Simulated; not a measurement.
Theory: DFT PBE, scalar-relativistic, plane waves, PAW. All cells share a 420 eV cutoff and Γ-centred k meshes spaced at most about 0.3 Å⁻¹ (about 0.25 or finer for metals, 2π included). No spin polarisation.

All energies are static (0 K, no zero-point motion).

Question: Which of these relaxed structures of ScCu is the lowest in energy?
A.

```cif
data_structure
_symmetry_space_group_name_H-M 'P-6m2'
_symmetry_Int_Tables_number 187
_cell_length_a 3.0809
_cell_length_b 3.0809
_cell_length_c 9.5411
_cell_angle_alpha 90.000
_cell_angle_beta 90.000
_cell_angle_gamma 120.000
_cell_volume 78.43
loop_
_atom_site_label
_atom_site_type_symbol
_atom_site_symmetry_multiplicity
_atom_site_Wyckoff_symbol
_atom_site_fract_x
_atom_site_fract_y
_atom_site_fract_z
_atom_site_occupancy
Sc1 Sc 2 g 0.00000 0.00000 0.15901 1
Cu1 Cu 2 h 0.33333 0.66667 0.37224 1
```

B.

```cif
data_structure
_symmetry_space_group_name_H-M 'P6/mmm'
_symmetry_Int_Tables_number 191
_cell_length_a 6.1944
_cell_length_b 6.1944
_cell_length_c 4.0580
_cell_angle_alpha 90.000
_cell_angle_beta 90.000
_cell_angle_gamma 120.000
_cell_volume 134.85
loop_
_atom_site_label
_atom_site_type_symbol
_atom_site_symmetry_multiplicity
_atom_site_Wyckoff_symbol
_atom_site_fract_x
_atom_site_fract_y
_atom_site_fract_z
_atom_site_occupancy
Sc1 Sc 3 f 0.50000 0.00000 0.00000 1
Cu1 Cu 1 a 0.00000 0.00000 0.00000 1
Cu2 Cu 2 d 0.33333 0.66667 0.50000 1
```

Answer: A. The other, B, lies 51 meV/atom higher. Forms: A P-6m2; B CoSn type, P6/mmm. Counting all near atoms (those within 1.25 times the shortest distance at each site; a plus sign parts nearer from farther groups): A has Sc 3+7, Cu 1+3; B has Sc 4+6, Cu 6. Both come from invented guesses. The lowest form computed isn't among them: it has the caesium chloride type, space group Pm-3m (No. 221), 17.3 Å³/atom, is reached from a cell as deposited in COD and lies 0.60 eV/atom below the best shown. Even the lowest of the cells shown lies +0.32 eV/atom against the elements.

Cells relaxed within their symmetry can be saddle points. Some types were kept out of the candidates beforehand, so the set may lack a known form.
